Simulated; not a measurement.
# MgCl2: response to equal strain of all cell vectors

One table from this session's results is given with a row withheld; the runs are named, their logs left out.

Method: DFT PBEsol, scalar-relativistic, plane waves, PAW.

**The system as given**

Symmetry: R-3m, No. 166, trigonal system. The conventional cell has a = 3.640 Å, b = 3.640 Å, c = 18.170 Å, α = 90.00°, β = 90.00°, γ = 120.00°. Around Mg (site symmetry -3m) lie 6 Cl at 2.51 Å. Around Cl (site symmetry 3m) lie 3 Mg at 2.51 Å.

Structure file:

```cif
data_structure
_symmetry_space_group_name_H-M 'R-3m:H'
_symmetry_Int_Tables_number 166
_cell_length_a 3.6402
_cell_length_b 3.6402
_cell_length_c 18.1701
_cell_angle_alpha 90.000
_cell_angle_beta 90.000
_cell_angle_gamma 120.000
_cell_volume 208.51
loop_
_atom_site_label
_atom_site_type_symbol
_atom_site_symmetry_multiplicity
_atom_site_Wyckoff_symbol
_atom_site_fract_x
_atom_site_fract_y
_atom_site_fract_z
_atom_site_occupancy
Mg1 Mg 3 a 0.00000 0.00000 0.00000 1
Cl1 Cl 6 c 0.00000 0.00000 0.25810 1
```

Source of the structure: the Materials Project (structure only).

Set-up of the first run:

(A quick probe on a coarse mesh, which set the mesh and smearing, is not shown.)

The input, input.yaml:

```yaml
crystal:
  lattice:
    - [1.8200867555, 1.0508275782, 6.0566996929]
    - [-1.8200867555, 1.0508275782, 6.0566996929]
    - [0.0, -2.1016551564, 6.0566996929]
  atoms:
    - { symbol: Mg, position: [0.0, 0.0, 0.0] }
    - { symbol: Cl, position: [0.25810109, 0.25810109, 0.25810109] }
    - { symbol: Cl, position: [0.74189891, 0.74189891, 0.74189891] }
basis:
  ecutwfc: 420
kpoints:
  mp_grid: { grid: [9, 9, 9] }
hamiltonian:
  xc: pbesol
scf:
  occupations: { method: gaussian, width: 0.02 }
output:
  forces: true
  stress: true
  eigenvalues: true
relax:
  adjacent_minimum: "off"
  f_tol: 0.005
  max_steps: 80
  cell: { stress_tol: 0.05 }
```

Steps of the session up to this table: The relaxation; Reference cell for the strains; Seeking the band edges; Strain -1.0 %; The gap over the whole zone at -1.0 %; At +1.0 %; Band edges over the zone at +1.0 %; At -2.0 %; The gap over the whole zone at -2.0 %; Strain +2.0 %; The gap over the whole zone at +2.0 %; At -3.0 %; The gap over the whole zone at -3.0 %; Strain +3.0 %; Band edges over the zone at +3.0 %.

One of the session's tables, all rows but one given; the rest of the session is left out.

Lengths are those of the vectors of the cell that was run; stresses in GPa:

```
strain (%)  ΔE (meV/atom)  a (Å)  b (Å)   c (Å)  gap (eV)
      -3.0           12.2  3.512  3.512  18.360      5.81
      -2.0              ?      ?      ?       ?         ?
      -1.0            1.3  3.585  3.585  18.738      5.73
      +0.0            0.0  3.621  3.621  18.928      5.63
      +1.0            1.2  3.657  3.657  19.117      5.53
      +2.0            4.6  3.693  3.693  19.306      5.43
      +3.0           10.1  3.729  3.729  19.495      5.33
```

**Question.** Estimate the row for strain (%) = -2.0.

Worked estimate for «ΔE (meV/atom)». A straight line through the neighbours (-3.0, 12.2) and (-1.0, 1.3) gives 12.2 + (1.3 − 12.2) × (-2.0 + 3.0) / (-1.0 + 3.0) = 6.8; a parabola fitted to 3 rows on both sides gives 5.4.

As computed: ΔE (meV/atom): 5.3; a (Å): 3.548; b (Å): 3.548; c (Å): 18.549; gap (eV): 5.77. In «ΔE (meV/atom)» the line misses by +1.5 and the parabola by +0.1.

ΔE is over the unstrained cell. Stress in GPa, positive in compression, on the Cartesian axes of the input. Gaps are Kohn-Sham gaps over the whole zone.

To keep in mind: The gap runs from 5.81 eV at -3.0 % through 5.63 to 5.33 eV at +3.0 %. Layers here are held mostly by dispersion, which this level lacks, so their spacing and the stiffness across them are unreliable there. Warnings in the runs' records: stress scf threshold loose.

Time and hardware: 16 timed runs behind this (inputs of 3 to 9 atoms) needed 2.4 to 47 s of wall time each (median 34 s), on one thread (processor not recorded). Of these: PBEsol single point (2 runs, 3 to 9 atoms), 2.4 to 12 s each; PBEsol relaxation (6 runs, 9 atoms), 28 to 37 s each; PBEsol cell relaxation (3 atoms), 34 s. Each time covers all that its run computed. The program was a development build.
